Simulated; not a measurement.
**PbIF: Pb jump into a vacancy**

Theory: DFT PBEsol, scalar-relativistic, plane waves, PAW. The runs took a 420 eV cutoff, a Γ-centred 4×4×4 mesh and Gaussian smearing (0.05 eV). Spin–orbit coupling is left out, which can shift energies with elements as heavy as these. No spin polarisation.

The perfect supercell:

```
Pb I F
1.0
     0.00000   -8.32409    0.00000
    -8.32409    0.00000    0.00000
     0.00000    0.00000   -9.09078
Pb I F
8 8 8
Direct
  0.50000 0.25000 0.83972
  0.00000 0.25000 0.83972
  0.50000 0.75000 0.83972
  0.00000 0.75000 0.83972
  0.25000 0.00000 0.16028
  0.75000 0.00000 0.16028
  0.25000 0.50000 0.16028
  0.75000 0.50000 0.16028
  0.50000 0.25000 0.33289
  0.00000 0.25000 0.33289
  0.50000 0.75000 0.33289
  0.00000 0.75000 0.33289
  0.25000 0.00000 0.66711
  0.75000 0.00000 0.66711
  0.25000 0.50000 0.66711
  0.75000 0.50000 0.66711
  0.50000 0.50000 0.00000
  0.00000 0.50000 0.00000
  0.50000 0.00000 0.00000
  0.00000 0.00000 0.00000
  0.25000 0.25000 0.00000
  0.75000 0.25000 0.00000
  0.25000 0.75000 0.00000
  0.75000 0.75000 0.00000
```

Atom 1 (Pb) is removed, leaving a vacancy of charge -2 (uniform background), and atom 5 jumps 4.14 Å into it. The vacancy and the half-way point are each relaxed at fixed cell, keeping their symmetry. The supercell is small, and one in 8 of its Pb atoms is missing.

Question: How high does the half-way point lie?

Answer: 1.61 eV above the relaxed vacancy, with the jumping atom 0.00 Å off the straight line, where the cell's symmetry pins it, so a bent path, which could be lower, wasn't tried. This is the barrier if that point is a first-order saddle, which wasn't checked.

Wall time of the runs, where recorded: PBEsol cell relaxation (6 atoms), 2.2 min on one thread of Arm Neoverse V2; PBEsol relaxation (2 runs, 23 atoms), 2.4 to 3.7 min each on 4 threads (processor not recorded). Launch command of the longest: `dft run input.yaml --threads 4 --pin off --max-ram 9216MiB --backend cpu --events-out ev --progress --plain --runs-dir out`. The times give a sense of scale, and aren't a controlled comparison. Some hosts were shared, and the program was a development build.
